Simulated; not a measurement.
EuMg2Bi2

**What was measured.** A measured cell of trigonal EuMg2Bi2 (space group P-3m1) at 173 K, from the Crystallography Open Database (2011, doi:10.1021/ic2016808), has a, c = 4.772, 7.837 Å and 30.90 Å³/atom.

Method: PBE+U (U_eff = 6 eV on Eu 4f), scalar-relativistic; collinear spin; PAW, 420 eV, Γ-centred 6×6×4 mesh, 0.05 eV Gaussian smearing. The datasets are the program's generated set soft_2.

```cif
data_structure
_symmetry_space_group_name_H-M 'P-3m1'
_symmetry_Int_Tables_number 164
_cell_length_a 4.8447
_cell_length_b 4.8447
_cell_length_c 7.9131
_cell_angle_alpha 90.000
_cell_angle_beta 90.000
_cell_angle_gamma 120.000
_cell_volume 160.84
loop_
_atom_site_label
_atom_site_type_symbol
_atom_site_symmetry_multiplicity
_atom_site_Wyckoff_symbol
_atom_site_fract_x
_atom_site_fract_y
_atom_site_fract_z
_atom_site_occupancy
Eu1 Eu 1 a 0.00000 0.00000 0.00000 1
Mg1 Mg 2 d 0.66667 0.33333 0.62722 1
Bi1 Bi 2 d 0.66667 0.33333 0.24894 1
```

The chain of runs began from a measured cell (COD), expanded in volume.

Magnetic state: ferromagnetic, site spin moments Eu 6.96 μB.

The cell above was scaled in volume, and shape and atoms were relaxed at each volume within its symmetry. Energies are counted from the cell above.

```tsv
V (Å³/atom)	ΔE (meV/atom)	P from the stress (GPa)
30.399	11.40	2.17
30.882	5.87	1.51
31.525	1.42	0.72
32.169	0.00	0.00
32.812	1.30	-0.64
33.455	5.05	-1.22
34.420	14.71	-1.97
35.385	28.54	-2.61
```

Question: Do the energies and the pressures agree? Compare −ΔE/ΔV between neighbouring points (1 meV/Å³ = 0.1602 GPa) with the mean of their pressures.

Answer: 
```
interval (Å³/atom)  −ΔE/ΔV (GPa)  mean P (GPa)
    30.40 to 30.88           1.8           1.8
    30.88 to 31.53           1.1           1.1
    31.53 to 32.17           0.4           0.4
    32.17 to 32.81          -0.3          -0.3
    32.81 to 33.46          -0.9          -0.9
    33.46 to 34.42          -1.6          -1.6
    34.42 to 35.39          -2.3          -2.3
```
They differ by 0.01 GPa at most.

Question: What do the two routes give for V0, B0 and B0′?

Answer: A third-order Birch–Murnaghan fit of the energies: V0 = 32.17 Å³/atom, B0 = 34 GPa, B0′ = 4.4. A polynomial of P in ln V, with B = −dP/d ln V at P = 0: V0 = 32.17 Å³/atom, B0 = 34 GPa, B0′ = 4.4.

Gaps on the mesh from the smallest volume to the largest (eV): 0.33, 0.31, 0.25, 0.19, 0.14, 0.09, 0.01, metal.

B0·V0 = 33.8 GPa × 32.17 Å³ = 6.79 eV/atom sets the scale: near the minimum ΔE ≈ ½ B0 V0 x², with x = V/V0 − 1, and a pressure of 0.3 GPa squeezes the volume by about 1 %. At the ends of the curve: x = −5.5 % predicts 10.3 meV/atom and the run gives 11.4; x = +10.0 % predicts 33.9 meV/atom and the run gives 28.5. Compression costs more and expansion less than the parabola says, since the crystal stiffens as it shrinks; B0′ measures that.

**Against experiment.** PBE+U gives 4.845, 7.913 Å and 32.17 Å³/atom, +4.1 % in volume (+1.3 % in length) from the database's cell. PBE tends to overestimate volumes, and a Hubbard U, which takes the open shell out of the bonding, usually adds to that. Spin–orbit coupling, left out, also moves the volume of such heavy elements' compounds.

Spin–orbit coupling, which matters for such heavy elements, is left out. The run wasn't fully tested for a lower electronic state. Site moments are of spin, integrated over atomic spheres. Spin–orbit coupling shifts the heavy anion's p levels by more than this gap and may close it. No antiparallel order was tried.

Cost: 8 of the runs behind this (inputs of 5 atoms) took 26 to 45 s of wall time each (median 29 s), on 4 threads of Arm Neoverse V2. Launch command: `dft run input.yaml --threads 4 --pin off --max-ram 7168MiB --backend cpu --events-out ev --progress --plain --runs-dir out`. The hosts were shared with other jobs. The program was a development build.
